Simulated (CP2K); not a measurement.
# LuN under changes of volume

One of the cells (13.532 Å³/atom); the others are scaled copies at fixed shape and fractional positions:

```
Lu N
1.0
     3.37007    0.00000    0.00000
     1.68504    2.91857    0.00000
     1.68504    0.97286    2.75165
Lu N
1 1
Direct
  0.00000 0.00000 0.00000
  0.50000 0.50000 0.50000
```

```yaml
Program: CP2K 2026.2
Functional: LDA
Potentials_or_basis: GTH_POTENTIALS Lu GTH-PADE-q25, N GTH-PADE-q5; DZVP-MOLOPT-SR-GTH, DZVP-MOLOPT-PBE-GTH basis
Density_cutoff: 6123 eV
k_mesh: 10 × 10 × 10
Occupations: fermi-dirac, width 0.05 eV
Spin: no spin polarisation
```

```tsv
volume (Å³/atom)	energy over the lowest point (meV/atom)	pressure (GPa)
12.720	0.00	-2.9
12.991	8.18	-6.7
13.262	22.40	-10.1
13.532	42.09	-13.2
13.803	66.70	-15.9
14.074	?	?
14.344	128.60	-20.5
```

Problem. What does the run at 14.074 Å³/atom give?

Solution. Energy over the lowest point 95.69 meV/atom; pressure -18.4 GPa.

Worked out: A Birch-Murnaghan fit of order 3 (a polynomial in V^(-2/3)) to the other rows has its minimum at 12.53 Å³/atom, just outside them, with B0 = V·E''(V) = 200 GPa and B' = 4.1. It gives 95.74 meV/atom at 14.074 Å³/atom, against the run's 95.69, and -dE/dV = -18.4 GPa, against -18.4.

Energies are extrapolated to zero smearing.

Caveats: the basis of atomic orbitals isn't converged, which shifts pressures, moduli and gaps.

Run times: 7 timed runs behind this (LDA single point; inputs of 2 atoms) took 3.3 to 4.2 min of wall time each (median 3.8 min), on 4 threads of Arm Neoverse N1. Launch command: `OMP_NUM_THREADS=4 cp2k.psmp -i lun_eos.inp -o lun_eos.out`. The hosts were shared with other jobs, which can slow a run.
